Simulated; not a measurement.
A run of the program is set up as follows.

input.yaml

```yaml
crystal:
  lattice:
    - [4.1014, 0.0, 0.0]
    - [-2.0507, 3.5519165911, 0.0]
    - [0.0, 0.0, 5.4405]
  atoms:
    - { symbol: Pt, position: [0.0, 0.0, 0.5] }
    - { symbol: Pt, position: [0.0, 0.0, 0.0] }
    - { symbol: Sn, position: [0.6666666667, 0.3333333333, 0.75] }
    - { symbol: Sn, position: [0.3333333333, 0.6666666667, 0.25] }
hamiltonian:
  xc: revpbe
  pseudopotentials: { kind: paw }
kpoints:
  mp_grid: { grid: [8, 8, 5] }
  band_path:
    path:
      - [[0.0, 0.0, 0.0], [0.5, 0.0, 0.0], [0.3333333333, 0.3333333333, 0.0], [0.0, 0.0, 0.0], [0.0, 0.0, 0.5], [0.5, 0.0, 0.5], [0.3333333333, 0.3333333333, 0.5], [0.0, 0.0, 0.5]]
      - [[0.5, 0.0, 0.5], [0.5, 0.0, 0.0]]
      - [[0.3333333333, 0.3333333333, 0.0], [0.3333333333, 0.3333333333, 0.5]]
    npoints: 14
scf:
  occupations: { method: fermi_dirac, width: 0.05 }
  n_extra_bands: 10
output:
  forces: true
  stress: true
  eigenvalues: true
  fatbands: true
  write_density: true
  write_potential: true
  elf: true
  volumetric_format: npy
```

Potentials or basis: built-in PAW.

Command:

```sh
$ dft run input.yaml --threads 2 --pin off --max-ram 5632MiB --backend cpu --events-out ev --progress --plain --runs-dir out
```

(1) Predict the pressure.

(2) Estimate the band gap on the k mesh.

Results:

(1) 9.7 GPa.

(2) none (metal or under the smearing width).

Caveat: spin-orbit coupling is left out, which moves the levels of the heavy elements; the PAW data sets come from PBE, with cores solved anew for the run's functional, which leaves a small shift of forces and pressure.
